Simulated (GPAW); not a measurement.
# ZnO (zincite) (P6_3mc) in GPAW: further runs, part 2 of 2

GPAW 26.7.0. The steps go on from the part before.

## 3. Single point, PBE

run.py

```python
from ase.dft.bandgap import bandgap
from ase.io import read, write
from ase.units import GPa
from gpaw import GPAW, PW

atoms = read('POSCAR')

calc = GPAW(mode=PW(800),
            xc='PBE',
            kpts={'size': (9, 9, 5), 'gamma': True},
            occupations={'name': 'methfessel-paxton', 'order': 0, 'width': 0.03},
            nbands=31,
            convergence={'density': 1e-05, 'energy': 1e-05},
            maxiter=150,
            txt='gpaw.txt')
atoms.calc = calc
energy = atoms.get_potential_energy()
forces = atoms.get_forces()
stress = atoms.get_stress()
calc.write('gs.gpw')
write('result.traj', atoms)
print(f'Energy: {energy:.6f} eV')
print('Forces (eV/A):')
print(forces.round(4))
print('Stress (GPa):', (stress / GPa).round(3))
print('Fermi level:', round(calc.get_fermi_level(), 4), 'eV')
print(f'Gap: {bandgap(calc)[0]:.4f} eV, direct: {bandgap(calc, direct=True)[0]:.4f} eV')
```

POSCAR

```
ZnO
1.0
    3.2493080000      0.0000000000      0.0000000000
   -1.6246540000      2.8139832727      0.0000000000
    0.0000000000      0.0000000000      5.2057090000
Zn O
2 2
Direct
    0.6666666667      0.3333333333      0.0000000000
    0.3333333333      0.6666666667      0.5000000000
    0.3333333333      0.6666666667      0.8790100000
    0.6666666667      0.3333333333      0.3790100000
```

Potentials or basis: GPAW PAW data sets (gpaw-data 1.2.1), pw.

Started as:

```console
> OMP_NUM_THREADS=1 python run.py
```

gpaw.txt:

```text
__  _  _
 | _ |_)|_||  |
 |__||  | ||/\| - 26.7.0

Input parameters:
  mode=PW(ecut=800.0),
  convergence={'density': 1e-05, 'energy': 1e-05},
  kpts=MonkhorstPack(size=(9, 9, 5), gamma=True),
  maxiter=150,
  nbands=31,
  occupations=Occupations(name='methfessel-paxton', order=0, width=0.03),
  xc=XC(name='PBE')

Diagonalizing LCAO Hamiltonian
Converting LCAO to pw mode

        O

        Zn

           O

           Zn

Atoms  # Å, Bohr magnetons
|   | symbol |         x |        y |        z |    initial magnetic moments |
|---|--------|-----------|----------|----------|-----------------------------|
| 0 |     Zn |  1.624654 | 0.937994 | 0.000000 | ( 0.0000,  0.0000,  0.0000) |
| 1 |     Zn | -0.000000 | 1.875989 | 2.602854 | ( 0.0000,  0.0000,  0.0000) |
| 2 |      O | -0.000000 | 1.875989 | 4.575870 | ( 0.0000,  0.0000,  0.0000) |
| 3 |      O |  1.624654 | 0.937994 | 1.973016 | ( 0.0000,  0.0000,  0.0000) |

Unit cell  # Å
| periodic |         x |        y |        z |  lengths |     angles |
|----------|-----------|----------|----------|----------|------------|
|      yes |  3.249308 | 0.000000 | 0.000000 | 3.249308 |  90.000000 |
|      yes | -1.624654 | 2.813983 | 0.000000 | 3.249308 |  90.000000 |
|      yes |  0.000000 | 0.000000 | 5.205709 | 5.205709 | 120.000000 |

Number of symmetries: 6
Symmetry operations  # r_c * U_cc + t_c -> r_c
|   | kind |            matrix            |
|---|------|------------------------------|
| 0 |  σ   |  1, 1, 0,  0,-1, 0,  0, 0, 1 |
| 1 |  E   |  1, 0, 0,  0, 1, 0,  0, 0, 1 |
| 2 |  C3  |  0, 1, 0, -1,-1, 0,  0, 0, 1 |
[... 138 lines left out ...]
|---------|-|-------------|-------|-------|
|iter:   1| |  -21.607020 | +0.52 |       |
|iter:   2| |  -20.700880 | -1.48 | -0.98 |
|iter:   3| |  -18.484100 | -0.46 | -1.04 |
|iter:   4| |  -18.481906 | -2.99 | -1.62 |
|iter:   5| |  -18.487828 | -2.64 | -1.87 |
|iter:   6| |  -18.487940 | -4.42 | -2.91 |
|iter:   7| |  -18.488073c| -5.12 | -3.27 |
|iter:   8| |  -18.488099c| -5.57 | -3.64 |
|iter:   9| |  -18.488098c| -6.74 | -4.16 |
|iter:  10| |  -18.488098c| -7.96c| -4.78 |
|iter:  11| |  -18.488098c| -7.84c| -5.04c|

Converged in 11 steps
Energy contributions relative to reference atoms: (reference = -101804.357908)

Energy contributions:
  Kinetic:          43.509464
  Coulomb:         -38.235230
  Zero:              0.407505
  External:          0.000000
  Xc:              -24.169837
  Entropy:          -0.000000
  Spinorbit:         0.000000
  ----------------------------
  Free energy:     -18.488098
  Extrapolated:    -18.488098

dipole moment: (0.000002, -0.000001, -8.264196)  # |e|*Ang

Fermi level: 4.034
Eigenvalues  # (at kpt = [0.000, 0.000, 0.000])
| band index |      eig [eV] | occ [0-2] |
|------------|---------------|-----------|
|          0 |       -14.133 |     2.000 |
|        ... |               |           |
|         10 |        -0.367 |     2.000 |
|         11 |        -0.367 |     2.000 |
|         12 |        -0.100 |     2.000 |
|         13 |         3.106 |     2.000 |
|         14 |         3.106 |     2.000 |
|         15 |         3.844 |     2.000 |
[... 8 lines left out ...]
|         24 |        18.037 |     0.000 |
|         25 |        18.037 |     0.000 |
|        ... |               |           |
|         30 |        23.812 |     0.000 |

Gap: 0.796 eV
Transition (v -> c):
  (s=0, k=0, n=17, [0.00, 0.00, 0.00]) -> (s=0, k=0, n=18, [0.00, 0.00, 0.00])
No difference between direct/indirect transitions

Forces  # eV/Ang
|        x |        y |        z |
|----------|----------|----------|
| -0.00000 |  0.00000 | -0.07235 |  # Zn   0
|  0.00000 |  0.00000 | -0.07251 |  # Zn   1
| -0.00000 | -0.00000 |  0.07263 |  # O    2
|  0.00000 |  0.00000 |  0.07238 |  # O    3

Stress tensor  # eV/Ang^3
|         x |         y |         z |
|-----------|-----------|-----------|
| -0.028099 |  0.000000 |  0.000000 |
|  0.000000 | -0.028099 |  0.000000 |
|  0.000000 |  0.000000 | -0.038782 |

# Writing to gs.gpw (mode='')
```

stdout:

```text
Energy: -18.488098 eV
Forces (eV/A):
[[-0.      0.     -0.0724]
 [ 0.      0.     -0.0725]
 [-0.     -0.      0.0726]
 [ 0.      0.      0.0724]]
Stress (GPa): [-4.502 -4.502 -6.214  0.     0.     0.   ]
Fermi level: 4.0344 eV
Gap: 0.7962 eV, direct: 0.7962 eV
```

What came out:

```
Free energy            : -18.4881 eV
Pressure               : 5.1 GPa
Largest force          : 0.073 eV/Å
Band gap on the k mesh : 0.80 eV, direct
```

Forces in eV/Å, atoms in the order of the input:
```
Zn   0.000  0.000 -0.072
Zn   0.000  0.000 -0.073
O    0.000  0.000  0.073
O    0.000  0.000  0.072
```

Stress tensor (GPa, compression positive):
```
4.50 0.00 0.00
0.00 4.50 0.00
0.00 0.00 6.21
```

Levels at points of the mesh, in eV from the valence-band top:
```
           k point  band 14  band 15  band 16  band 17  band 18  band 19  band 20  band 21  band 22  band 23
(0.00, 0.00, 0.00)    -0.81    -0.81    -0.07     0.00     0.00     0.80     5.22     8.26    12.85    12.85
```

## 4. Relaxation of cell and atoms, TPSS

run.py

```python
from ase.filters import FrechetCellFilter
from ase.io import read, write
from ase.optimize import BFGS
from gpaw import GPAW, PW

atoms = read('ZnO.xyz')

calc = GPAW(mode=PW(800),
            xc='MGGA_X_TPSS+MGGA_C_TPSS',
            kpts={'size': (6, 6, 3), 'gamma': True},
            occupations={'name': 'fermi-dirac', 'width': 0.05},
            nbands=31,
            convergence={'density': 1e-06, 'energy': 1e-06, 'eigenstates': 1e-10},
            eigensolver='davidson',
            maxiter=150,
            txt='gpaw.txt')
atoms.calc = calc
opt = BFGS(FrechetCellFilter(atoms), trajectory='relax.traj', logfile='-')
done = opt.run(fmax=0.02, steps=60)
calc.write('gs.gpw')
write('result.traj', atoms)
print('Converged:', done)
print('Cell:', atoms.cell.cellpar().round(4))
print('Volume:', round(atoms.get_volume(), 4))
print(atoms.get_scaled_positions().round(5))
```

ZnO.xyz

```xyz
4
Lattice="3.2493080000 0.0000000000 0.0000000000 -1.6246540000 2.8139832727 0.0000000000 0.0000000000 0.0000000000 5.2057090000" Properties=species:S:1:pos:R:3 pbc="T T T"
Zn     1.6246540002      0.9379944241      0.0000000000
Zn    -0.0000000002      1.8759888486      2.6028545000
O     -0.0000000002      1.8759888486      4.5758702681
O      1.6246540002      0.9379944241      1.9730157681
```

Started as:

```console
> OMP_NUM_THREADS=1 python run.py
```

It converged, with:

```yaml
Free_energy: -37.6128 eV
Relaxed_volume: 12.23 Å³/atom
Relaxed_cell: a = 3.277 Å, b = 3.277 Å, c = 5.259 Å, α = 90.00°, β = 90.00°, γ = 120.00°
Space_group_after_relaxing_to_0.05_Å: P6_3mc (No. 186)
Energy_gained_by_relaxing: 4.2 meV/atom
Ionic_steps: 6
Pressure_after_relaxing: -0.1 GPa
Largest_force_after_relaxing: 0.007 eV/Å
Band_gap_on_the_k_mesh: 0.67 eV, direct
```

Forces in eV/Å, atoms in the order of the input:
```
Zn   0.000  0.000  0.007
Zn   0.000  0.000  0.007
O    0.000  0.000 -0.007
O    0.000  0.000 -0.007
```

Step by step:
| step | energy change (eV) | largest force (eV/Å) | pressure (GPa) | volume (Å³) |
| --- | --- | --- | --- | --- |
| 1 | 0.0000 | 0.0846 | 3.86 | 47.60 |
| 2 | -0.0037 | 0.0626 | 3.39 | 47.74 |
| 3 | -0.0161 | 0.0462 | 0.49 | 48.72 |
| 4 | -0.0164 | 0.0430 | 0.23 | 48.82 |
| 5 | -0.0167 | 0.0242 | -0.04 | 48.91 |
| 6 | -0.0168 | 0.0071 | -0.07 | 48.92 |

Final structure:
```
CELL_PARAMETERS angstrom
3.27742 0.00000 0.00000
-1.63871 2.83833 0.00000
0.00000 0.00000 5.25921
ATOMIC_POSITIONS crystal
Zn 0.66667 0.33333 0.99901
Zn 0.33333 0.66667 0.49903
O 0.33333 0.66667 0.88002
O 0.66667 0.33333 0.37997
```

Levels at points of the mesh, in eV from the valence-band top:
```csv
k point,band 14,band 15,band 16,band 17,band 18,band 19,band 20,band 21,band 22,band 23
"(0.00, 0.00, 0.00)",-0.77,-0.77,-0.09,0.00,0.00,0.67,5.16,8.16,12.92,12.92
"(0.50, 0.50, 0.00)",-3.48,-2.74,-2.21,-1.24,-0.83,5.71,6.82,7.58,8.44,10.55
```

Caveat: the k mesh is coarse; the real-space grid changes only in steps as the cell moves; the PAW data sets were made with another functional, which shifts forces and pressure a little.

## 5. The runs side by side

```tsv
task	level	cell	k mesh	smearing	eigensolver	optimizer	fmax	max steps	gap on the mesh (eV)	pressure (GPa)	largest force (eV/Å)
single point	PBE	as given	9 × 9 × 5	gaussian 0.012 eV	-	-	-	-	0.80	5.1	0.07
single point	PBE	as given	9 × 9 × 5	gaussian 0.03 eV	-	-	-	-	0.80	5.1	0.07
relaxation of cell and atoms	TPSS	relaxed	6 × 6 × 3	fermi-dirac 0.05 eV	davidson	BFGS	0.02 eV/Å	60	0.67	-0.1	0.01
```

Alike in all rows: potentials or basis GPAW PAW data sets (gpaw-data 1.2.1), pw; no spin polarisation; cutoff (eV) 800.

Caveats: the real-space grid changes only in steps as the cell moves (some runs); the PAW data sets were made with another functional, which shifts forces and pressure a little (some runs).

Total energies depend on the potentials used, so only differences within one code and one set of settings carry meaning.

## 6. How close it comes

Step 2. Against the measured gap of ZnO, 3.37 eV (quoted in “Electronic structure of alkaline earth and post-transition metal oxides”, 2009, arxiv:0908.1581), the calculated 0.80 eV is off by -2.57 eV. So large a miss can be the level of theory's own, or it may mean another phase, state or a wrong row. The value is that of PBE, without temperature or zero-point motion. Semilocal functionals fall short of measured gaps as a rule.

Step 3. Measured gap of ZnO: 3.37 eV (quoted in “Electronic structure of alkaline earth and post-transition metal oxides”, 2009, arxiv:0908.1581). This calculation gives 0.80 eV (-2.57 eV). So large a miss can be the level of theory's own, or it may mean another phase, state or a wrong row. The value is that of PBE, without temperature or zero-point motion. Semilocal functionals fall short of measured gaps as a rule.
